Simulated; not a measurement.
# Ga (P2_1/m): equation of state

How stiff is Ga in PBE, and what volume does it want? The cell is scaled to several volumes.

Program: an electronic-structure code. These are calculated values, not measurements. Logs are shortened: lines on timing, memory, paths and dates and some standing lists are left out, and cuts for length are marked.

### Step 1. The crystal as given

It takes space group P2_1/m (No. 11, monoclinic). The conventional cell has a = 2.778 Å, b = 3.282 Å, c = 4.210 Å, α = 90.00°, β = 108.61°, γ = 90.00°. Ga (site symmetry m) has 8 Ga at 2.71 to 2.84 Å as nearest neighbours.

This isn't the form of Ga at room conditions, which is orthorhombic.

### Step 2. Single point, PBE, 17.10 Å³/atom (volume scaled by 0.94)

Input file input.yaml:

```yaml
crystal:
  lattice:
    - [2.7217036785, 0.0, 0.0]
    - [0.0, 3.2146183849, 0.0]
    - [-1.3160064422, 0.0, 3.9088161735]
  atoms:
    - { symbol: Ga, position: [0.13459627, 0.75, 0.77016683] }
    - { symbol: Ga, position: [0.86540373, 0.25, 0.22983317] }
hamiltonian:
  xc: pbe
  pseudopotentials: { kind: paw }
kpoints:
  mp_grid: { grid: [10, 8, 7] }
scf:
  occupations: { method: fermi_dirac, width: 0.05 }
output:
  forces: true
  stress: true
  eigenvalues: true
```

Potentials or basis: built-in PAW.

On the command line:

```console
$ dft run input.yaml --threads 2 --pin off --max-ram 5120MiB --backend cpu --events-out ev --progress --plain --runs-dir out
```

Output:

```text
Warning: RAYON_NUM_THREADS=2 ignored (pool sized by the plan → 2); use --threads N
Engine: dft, aarch64-unknown-linux-gnu
Pseudopotentials: kind: paw
Pseudopotential: Ga, paw, valence charge 13, recommended cutoff 420 eV (normal), Ga.paw
Functional definition: PBE
  parameter kappa = 0.804
  parameter beta = 0.06672455060314922
  exchange = pbe_x(kappa = kappa, mu = beta*pi^2/3)
  correlation = pbe_c(beta = beta)
Crystal: 2 atoms, lattice volume = 34.199 Å³
Basis set: ecut = 420 eV, 671 PW (Γ), exchange–correlation on 40×48×60 points (8 copies of the dense FFT grid, shifted against one another)
Bands: 17, of which v1, the nominal top of the filled ones, is band 13 counted from 1 (12 counted from 0)
Symmetry: 4 space group operations
Space group: P21/m (ITA 11), of the structure as read, at distance tolerance 3.2e-5 Å
k-points: 180 of 560
Non-local potential: Ga, projectors of the file, l = 0: 2, l = 1: 2, l = 2: 3, l = 3: 1
PAW form: soft (Blöchl's): semilocal exchange-correlation on the pseudo side does not see the compensation charge
PAW one-centre angular grid: Ga, 590 points (default); XC on 64 Gauss nodes
Initial density: superposition of atomic densities (neutral atoms: chi_scale 0, normalization atom), corrected by the library's trained network
Initial wavefunctions: pseudopotential atomic-orbital guess
Functional: x = pbe(κ = 0.804, μ = 0.2195149727645171), c = pbe(β = 0.06672455060314922)
SCF iter   1: F=—  HF=-7565.930149 eV  |F-HF|=—  |Δ(HF+E_count)|=         —  Δρ=1.19e-3  dr2=6.37e-4  ethr=1.77e-3  ⟨swp⟩=5.4  Hψ=14222  notcnv=0
preconditioner: auto → Kerker (q_TF=auto, 2.606 Å⁻¹)  [metal: Δε(μ)=0.028 eV  Ē_g=17.651 eV  σ=0.050 eV  W_gap=0.14  n_scr=12 (ndim 8)  ℏωp=32.4 eV  f_vac=0.000  D(μ)=0.62/eV (n_scr^D=2)]
SCF iter   2: F=—  HF=-7565.929556 eV  |F-HF|=—  |Δ(HF+E_count)|=   5.93e-4  Δρ=1.02e-3  dr2=3.04e-4  ethr=2.45e-6  ⟨swp⟩=2.0  Hψ=6514  notcnv=0
SCF iter   3: F=—  HF=-7565.929542 eV  |F-HF|=—  |Δ(HF+E_count)|=   1.38e-5  Δρ=4.72e-4  dr2=1.08e-4  ethr=1.17e-6  ⟨swp⟩=2.0  Hψ=4846  notcnv=0
SCF iter   4: F=—  HF=-7565.929542 eV  |F-HF|=—  |Δ(HF+E_count)|=   1.77e-7  Δρ=2.45e-4  dr2=8.29e-6  ethr=4.15e-7  ⟨swp⟩=3.0  Hψ=5413  notcnv=0
SCF iter   5: F=—  HF=-7565.929533 eV  |F-HF|=—  |Δ(HF+E_count)|=   8.60e-6  Δρ=7.32e-5  dr2=9.41e-7  ethr=3.19e-8  ⟨swp⟩=2.0  Hψ=5030  notcnv=0
SCF iter   6: F=-7565.929533 eV  HF=-7565.929533 eV  |F-HF|=1.29e-7  |Δ(HF+E_count)|=   5.25e-8  Δρ=1.93e-5  dr2=6.43e-8  ethr=3.85e-10  ⟨swp⟩=3.2  Hψ=13495  notcnv=0
SCF 1 converged in 6 iterations: F = -7565.929533 eV  dr2 = 6.43e-8
SCF converged after 6 iterations
Free energy (F): -7565.929533 eV
Harris-Foulkes:  -7565.929533 eV  (|F-HF|=1.29e-7)
Internal energy: -7565.924619 eV  (E = F + TS)
E sigma→0 (E₀):  -7565.927076 eV
Entropy (-TS):   -0.004914 eV (-2.457 meV/atom)
Fermi energy:    11.089748 eV
--- Per-component energies (eV) ---
  E_band       = -40.689588
  E_kinetic    = 232.140484
  E_local      = -3474.685376  (includes V_loc(G=0)·N_el)
  E_nonlocal   = 844.902757
  E_hartree    = 1643.657896
  E_xc         = -140.040545
  E_vxc        = -118.137919  (∫ρ·V_xc dr)
  E_paw        = -3971.661625  (= ΣΔE_a)
  E_vpaw       = -812.207800  (= ΣTr[D̂ρ^β])
  E_aug_tail   = -0.000227  (compensation charges beyond the density's cutoff)
  E_ewald      = -2700.237984
  E_smearing   = -0.004914  (= −TS)
  E_closure    = -0.000000  (closes the sum)
  Σ components = -7565.929533   (vs F -7565.929533, Δ=0.00e0)
--- Forces (eV/Å), atoms counted from 1 ---
  atom   1  Ga    -0.00247963     0.00000000    -0.11131873
  atom   2  Ga     0.00247963     0.00000000     0.11131873
  max |Σ_I F_I| component: 1.39e-17 eV/Å
--- Stress (GPa, compression-positive) ---
        8.476807       0.000000      -0.444647
        0.000000       6.401737       0.000000
       -0.444647       0.000000       7.943003
  P = ⅓ Tr σ = 7.6072 GPa (76.072 kbar)
--- Band table (eV; the first three rows and the last of 180) ---
  k-point 0: bands = ["-4.2195", "-4.2012", "-4.1462", "-4.1272", "-3.8291", "-3.8246", "-3.7634", "-3.7527", "-3.7506", "-3.5899", "-0.8439", "8.7905", "9.7912", "12.9038", "16.7854", "20.6776", "21.8776"]
  k-point 1: bands = ["-4.2256", "-4.1746", "-4.1646", "-4.0779", "-3.8590", "-3.8375", "-3.7672", "-3.7398", "-3.7308", "-3.6237", "-0.6432", "6.6419", "12.2046", "13.1409", "17.0618", "19.8664", "20.7300"]
  k-point 2: bands = ["-4.2606", "-4.1135", "-4.0986", "-4.0278", "-3.8964", "-3.8582", "-3.8168", "-3.7217", "-3.7131", "-3.6874", "-0.0410", "4.4232", "13.8342", "14.9763", "18.1031", "18.6005", "19.0337"]
  k-point 179: bands = ["-4.1770", "-4.1770", "-4.0985", "-4.0985", "-3.8463", "-3.8463", "-3.7664", "-3.7664", "-3.6188", "-3.6188", "8.1432", "8.1432", "9.4227", "9.4227", "12.7987", "12.7987", "15.9756"]
```

Wall time 2.4 s (2 threads of Arm Neoverse V2, shared host); peak memory 0.36 GiB.

Results:

* Free energy: -7565.9295 eV
* Pressure: 7.6 GPa
* Largest force: 0.111 eV/Å
* Band gap on the k mesh: none (metal or under the smearing width)

### Step 3. Single point, PBE, 17.46 Å³/atom (volume scaled by 0.96)

input.yaml: that of step 2 with these lines changed.

```diff
@@ -2,5 +2,5 @@
   lattice:
-    - [2.7217036785, 0.0, 0.0]
-    - [0.0, 3.2146183849, 0.0]
-    - [-1.3160064422, 0.0, 3.9088161735]
+    - [2.7408712373, 0.0, 0.0]
+    - [0.0, 3.2372572885, 0.0]
+    - [-1.3252743986, 0.0, 3.9363439549]
   atoms:
@@ -19 +19,5 @@
   eigenvalues: true
+  write_density: true
+  write_potential: true
+  elf: true
+  volumetric_format: npy
```

Potentials or basis: built-in PAW.

On the command line:

```console
$ dft run input.yaml --threads 2 --pin off --max-ram 5120MiB --backend cpu --events-out ev --progress --plain --runs-dir out
```

It took 3.2 s on 2 threads of Arm Neoverse V2, shared host; peak memory 0.36 GiB.

Results (log left out):

```yaml
Free_energy: -7565.9602 eV
Pressure: 5.9 GPa
Largest_force: 0.102 eV/Å
Band_gap_on_the_k_mesh: none (metal or under the smearing width)
```

### Step 4. Single point, PBE, 17.83 Å³/atom (volume scaled by 0.98)

input.yaml: that of step 3 with these lines changed.

```diff
@@ -2,5 +2,5 @@
   lattice:
-    - [2.7408712373, 0.0, 0.0]
-    - [0.0, 3.2372572885, 0.0]
-    - [-1.3252743986, 0.0, 3.9363439549]
+    - [2.7597743949, 0.0, 0.0]
+    - [0.0, 3.2595839063, 0.0]
+    - [-1.3344145108, 0.0, 3.9634920125]
   atoms:
@@ -19,5 +19 @@
   eigenvalues: true
-  write_density: true
-  write_potential: true
-  elf: true
-  volumetric_format: npy
```

On the command line:

```console
$ dft run input.yaml --threads 2 --pin off --max-ram 5120MiB --backend cpu --events-out ev --progress --plain --runs-dir out
```

Run time: 2.7 s. Hardware: 2 threads of Arm Neoverse V2, shared host; peak memory 0.36 GiB.

The run converged. Its results:

```
Free energy            : -7565.9836 eV
Pressure               : 4.4 GPa
Largest force          : 0.094 eV/Å
Band gap on the k mesh : none (metal or under the smearing width)
```

### Step 5. Single point, PBE, 18.19 Å³/atom

input.yaml: that of step 4 with these lines changed.

```diff
@@ -2,5 +2,5 @@
   lattice:
-    - [2.7597743949, 0.0, 0.0]
-    - [0.0, 3.2595839063, 0.0]
-    - [-1.3344145108, 0.0, 3.9634920125]
+    - [2.7784220849, 0.0, 0.0]
+    - [0.0, 3.28160879, 0.0]
+    - [-1.3434310986, 0.0, 3.9902731763]
   atoms:
```

On the command line:

```console
$ dft run input.yaml --threads 2 --pin off --max-ram 5120MiB --backend cpu --events-out ev --progress --plain --runs-dir out
```

Wall time 2.5 s (2 threads of Arm Neoverse V2, shared host); peak memory 0.36 GiB.

It converged, with:

- Free energy: -7566.0005 eV
- Pressure: 3.1 GPa
- Largest force: 0.086 eV/Å
- Band gap on the k mesh: none (metal or under the smearing width)

### Step 6. Single point, PBE, 18.55 Å³/atom (volume scaled by 1.02)

input.yaml: that of step 5 with these lines changed.

```diff
@@ -2,5 +2,5 @@
   lattice:
-    - [2.7784220849, 0.0, 0.0]
-    - [0.0, 3.28160879, 0.0]
-    - [-1.3434310986, 0.0, 3.9902731763]
+    - [2.7968227674, 0.0, 0.0]
+    - [0.0, 3.3033419319, 0.0]
+    - [-1.3523282526, 0.0, 4.0166995966]
   atoms:
```

Potentials or basis: built-in PAW.

On the command line:

```console
$ dft run input.yaml --threads 2 --pin off --max-ram 5120MiB --backend cpu --events-out ev --progress --plain --runs-dir out
```

Wall time 2.5 s (2 threads of Arm Neoverse V2, shared host); peak memory 0.36 GiB.

It converged, with:

| Quantity | Value |
| --- | --- |
| Free energy | -7566.0116 eV |
| Pressure | 1.9 GPa |
| Largest force | 0.078 eV/Å |
| Band gap on the k mesh | none (metal or under the smearing width) |

### Step 7. Single point, PBE, 18.92 Å³/atom (volume scaled by 1.04)

input.yaml: that of step 6 with these lines changed.

```diff
@@ -2,5 +2,5 @@
   lattice:
-    - [2.7968227674, 0.0, 0.0]
-    - [0.0, 3.3033419319, 0.0]
-    - [-1.3523282526, 0.0, 4.0166995966]
+    - [2.8149844631, 0.0, 0.0]
+    - [0.0, 3.3247928052, 0.0]
+    - [-1.3611098509, 0.0, 4.0427827924]
   atoms:
```

On the command line:

```console
$ dft run input.yaml --threads 2 --pin off --max-ram 5120MiB --backend cpu --events-out ev --progress --plain --runs-dir out
```

Wall time 2.5 s (2 threads of Arm Neoverse V2, shared host); peak memory 0.36 GiB.

The run converged. Its results:

| Quantity | Value |
| --- | --- |
| Free energy | -7566.0175 eV |
| Pressure | 0.8 GPa |
| Largest force | 0.070 eV/Å |
| Band gap on the k mesh | none (metal or under the smearing width) |

### Step 8. Single point, PBE, 19.28 Å³/atom (volume scaled by 1.06)

input.yaml: that of step 7 with these lines changed.

```diff
@@ -2,5 +2,5 @@
   lattice:
-    - [2.8149844631, 0.0, 0.0]
-    - [0.0, 3.3247928052, 0.0]
-    - [-1.3611098509, 0.0, 4.0427827924]
+    - [2.8329147839, 0.0, 0.0]
+    - [0.0, 3.3459704005, 0.0]
+    - [-1.3697795742, 0.0, 4.0685336955]
   atoms:
```

On the command line:

```console
$ dft run input.yaml --threads 2 --pin off --max-ram 5120MiB --backend cpu --events-out ev --progress --plain --runs-dir out
```

It took 2.5 s on 2 threads of Arm Neoverse V2, shared host; peak memory 0.37 GiB.

It converged, with:

```
Free energy            : -7566.0188 eV
Pressure               : -0.2 GPa
Largest force          : 0.062 eV/Å
Band gap on the k mesh : none (metal or under the smearing width)
```

### Step 9. Equation of state, PBE

Potentials or basis: built-in PAW.

This step only gathers the single runs of the series.

Results:

```
Equilibrium volume                        : 19.21 Å³/atom (rough: see the caveat)
Bulk modulus at fixed shape and positions : 49 GPa (rough)
```

Energy against volume, from the lowest point:
```tsv
volume (Å³/atom)	energy (meV/atom)
17.100	44.62
17.463	29.29
17.827	17.59
18.191	9.16
18.555	3.60
18.919	0.62
19.283	0.00
```

Caveat: the minimum lies near or beyond the end of the volumes run; the cell was scaled at fixed shape and fractional positions, which overstates the stiffness of a crystal with free parameters, most of all of layers and chains.
